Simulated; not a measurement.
Theory: DFT, PBE, PAW with the program's default frozen-core files, scalar-relativistic.

Fixed geometries (conventional cell, sites, source; prototypes and MP cells may be hypothetical) and settings:

MnHg: P4/mmm, a = 3.29 Å, b = 3.29 Å, c = 3.31 Å, α = 90.00°, β = 90.00°, γ = 90.00°; Mn 1d (0.500 0.500 0.500), Hg 1a (0.000 0.000 0.000); COD 1522568, reported; 11×11×11 k mesh, smearing 0.05 eV, cell moment 3.9 μB from parallel starts
MnI2: P-3m1, a = 4.16 Å, b = 4.16 Å, c = 6.82 Å, α = 90.00°, β = 90.00°, γ = 120.00°; Mn 1a (0.000 0.000 0.000), I 2d (0.333 0.667 0.250); COD 9009110, reported, may be off; 11×11×6 k mesh, smearing 0.03 eV, cell moment 5.0 μB from parallel starts
MnAu: P4/mmm, a = 3.19 Å, b = 3.19 Å, c = 3.31 Å, α = 90.00°, β = 90.00°, γ = 90.00°; Mn 1d (0.500 0.500 0.500), Au 1a (0.000 0.000 0.000); MP-relaxed cell mp-12675; 10×10×10 k mesh, smearing 0.03 eV, cell moment 4.2 μB from parallel starts
MnBr2: P-3m1, a = 3.82 Å, b = 3.82 Å, c = 6.19 Å, α = 90.00°, β = 90.00°, γ = 120.00°; Mn 1a (0.000 0.000 0.000), Br 2d (0.333 0.667 0.250); COD 9009109, reported, may be off; 10×10×6 k mesh, smearing 0.05 eV, cell moment 5.0 μB from parallel starts

Semilocal functionals give too small gaps and can close them; gaps under 0.4 eV may also close off the mesh.

Spin–orbit coupling is left out, though it moves levels of the heavy atoms by tenths of an eV or more.

The table gives the Bader charge on Mn.

| compound | charge | gap |
| --- | --- | --- |
| MnHg (P4/mmm) | +0.69 e | none |
| MnI2 (P-3m1) | +1.07 e | 1.16 eV |
| MnAu (P4/mmm) | ? | none |
| MnBr2 (P-3m1) | ? | 1.42 eV |

(1) What belongs in the row "MnBr2 (P-3m1)", column "charge"?

(2) Fill in "charge" for the row "MnAu (P4/mmm)".

Answers

(1) +1.22 e.

(2) +0.87 e.

Timing: 4 timed runs behind this (inputs of 2 to 3 atoms) took 28 to 69 s of wall time each, on one thread of Arm Neoverse V2 (where recorded). Some hosts were shared with other jobs. The program was a development build.
